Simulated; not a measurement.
The following input was run with an electronic-structure code.

```yaml
crystal:
  lattice:
    - [3.4096479229, -2.1689233163, 0.0]
    - [3.4096479229, 2.1689233163, 0.0]
    - [0.0, 0.0, 6.698961589]
  atoms:
    - { symbol: F, position: [0.9807606577, 0.0192393423, 0.3688717561] }
    - { symbol: F, position: [0.0192393423, 0.9807606577, 0.8688717561] }
    - { symbol: Cl, position: [0.2857532719, 0.7142467281, 0.6311282439] }
    - { symbol: Cl, position: [0.7142467281, 0.2857532719, 0.1311282439] }
basis:
  ecutwfc: 420
kpoints:
  mp_grid: { grid: [8, 8, 4] }
hamiltonian:
  xc: pbe
scf:
  occupations: { method: gaussian, width: 0.02 }
output:
  forces: true
  stress: true
  eigenvalues: true
```

It can be run as
```bash
dft run input.yaml --threads 1 --pin off --backend cpu --events-out ev --progress --plain --runs-dir out  # memory cap (--max-ram) not shown
```

Level of theory: DFT PBE, scalar-relativistic, plane waves, PAW.

Part of what the program printed, abridged:

```
Pseudopotentials: kind: paw
Pseudopotential: F, paw, valence charge 7, recommended cutoff 420 eV (normal)
Pseudopotential: Cl, paw, valence charge 7, recommended cutoff 420 eV (normal)
Functional definition: PBE
Crystal: 4 atoms, lattice volume = 99.081 Å³
Basis set: ecut = 420 eV, 1955 PW (Γ), exchange–correlation on 60×60×90 points (8 copies of the dense FFT grid, shifted against one another)
Bands: 18, of which v1, the nominal top of the filled ones, is band 14 counted from 1 (13 counted from 0)
Symmetry: 4 space group operations
Space group: Cmc21 (ITA 36), of the structure as read, at distance tolerance 4.6e-5 Å
k-points: 63 of 256 (time reversal used)
Initial density: superposition of atomic densities (neutral atoms: chi_scale 0, normalization atom), corrected by the library's trained network
Initial wavefunctions: pseudopotential atomic-orbital guess
Functional: x = pbe(κ = 0.804, μ = 0.21951497), c = pbe(β = 0.06672455)
SCF iter   1: F=—  HF=-3770.239645 eV  |F-HF|=—  |Δ(HF+E_count)|=         —  Δρ=4.38e-3  dr2=8.17e-3  ethr=1.77e-3  ⟨swp⟩=6.0  Hψ=6058  notcnv=0
SCF iter   2: F=—  HF=-3770.239125 eV  |F-HF|=—  |Δ(HF+E_count)|=   5.20e-4  Δρ=2.19e-3  dr2=2.34e-3  ethr=2.92e-5  ⟨swp⟩=2.8  Hψ=2723  notcnv=0
SCF iter   3: F=—  HF=-3770.239064 eV  |F-HF|=—  |Δ(HF+E_count)|=   6.06e-5  Δρ=1.14e-3  dr2=8.54e-4  ethr=8.36e-6  ⟨swp⟩=2.3  Hψ=1969  notcnv=0
SCF iter   4: F=—  HF=-3770.239040 eV  |F-HF|=—  |Δ(HF+E_count)|=   2.41e-5  Δρ=2.11e-4  dr2=3.19e-5  ethr=3.05e-6  ⟨swp⟩=2.5  Hψ=2022  notcnv=0
SCF iter   5: F=—  HF=-3770.239061 eV  |F-HF|=—  |Δ(HF+E_count)|=   2.10e-5  Δρ=4.20e-5  dr2=1.93e-6  ethr=1.14e-7  ⟨swp⟩=2.7  Hψ=2010  notcnv=0
SCF iter   6: F=—  HF=-3770.239063 eV  |F-HF|=—  |Δ(HF+E_count)|=   1.31e-6  Δρ=1.16e-5  dr2=1.51e-7  ethr=6.91e-9  ⟨swp⟩=2.6  Hψ=1937  notcnv=0
SCF iter   7: F=-3770.239063 eV  HF=-3770.239063 eV  |F-HF|=3.30e-9  |Δ(HF+E_count)|=   1.21e-7  Δρ=2.55e-6  dr2=4.65e-9  ethr=3.57e-10  ⟨swp⟩=5.0  Hψ=4622  notcnv=0
SCF 1 converged in 7 iterations: F = -3770.239063 eV  dr2 = 4.65e-9
SCF converged after 7 iterations
Free energy (F): -3770.239063 eV
Harris-Foulkes:  -3770.239063 eV  (|F-HF|=3.30e-9)
Internal energy: -3770.239063 eV  (E = F + TS)
E sigma→0 (E₀):  -3770.239063 eV
Fermi energy:    -1.066167 eV
--- Per-component energies (eV) ---
  E_band       = -234.433394
  E_kinetic    = 719.599132
  E_local      = -2125.716400  (includes V_loc(G=0)·N_el)
  E_nonlocal   = 202.868521
  E_hartree    = 764.627521
  E_xc         = -367.162816
  E_vxc        = -439.552322  (∫ρ·V_xc dr)
  E_paw        = -1715.301509  (= ΣΔE_a)
  E_vpaw       = -120.892240  (= ΣTr[D̂ρ^β])
  E_aug_tail   = 0.004130  (compensation charges beyond the density's cutoff)
  E_ewald      = -1249.157642
  E_smearing   =  0.000000  (= −TS)
--- Forces (eV/Å), atoms counted from 1 ---
  atom   1  F      0.00000000     0.67552484    -0.87830930
  atom   2  F      0.00000000    -0.67552484    -0.87830930
  atom   3  Cl     0.00000000     0.79062363     0.87832248
  atom   4  Cl     0.00000000    -0.79062363     0.87832248
--- Stress (GPa, compression-positive) ---
        0.264637       0.000000       0.000000
        0.000000      -2.737713       0.000000
        0.000000       0.000000      -5.438436
  P = ⅓ Tr σ = -2.6372 GPa (-26.372 kbar)
--- Band table (eV; the first three rows and the last of 63) ---
  k-point 0: bands = ["-23.5062", "-23.3065", "-15.5654", "-14.7921", "-7.3110", "-5.9874", "-4.4213", "-4.3546", "-4.0681", "-3.9966", "-2.8393", "-2.4576", "-2.2045", "-1.7062", "-0.2004", "0.4270", "5.6788", "8.1930"]
  k-point 1: bands = ["-23.4782", "-23.3370", "-15.4577", "-14.9119", "-7.1462", "-6.2242", "-4.3831", "-4.3694", "-4.1573", "-4.0722", "-2.4854", "-2.2838", "-2.1175", "-1.7686", "-0.3417", "0.1259", "5.9429", "7.5046"]
  k-point 2: bands = ["-23.4089", "-23.4089", "-15.1908", "-15.1908", "-6.7196", "-6.7196", "-4.3131", "-4.3131", "-4.2319", "-4.2319", "-2.0953", "-2.0953", "-1.9314", "-1.9314", "-0.3701", "-0.3701", "6.6148", "6.6148"]
  k-point 62: bands = ["-23.3933", "-23.3933", "-15.1047", "-15.1047", "-6.7294", "-6.7294", "-4.7343", "-4.7343", "-4.3690", "-4.3690", "-2.3233", "-2.3233", "-2.1577", "-2.1577", "-0.3498", "-0.3498", "9.1089", "9.1089"]
```

Self-consistency was reached.

The cell holds chains, and where no dispersion correction was added their binding is poorly described.

Run time: the PBE single point behind this (4 atoms in its input) needed 18 s (wall time) on one thread (processor not recorded). The program was a development build.
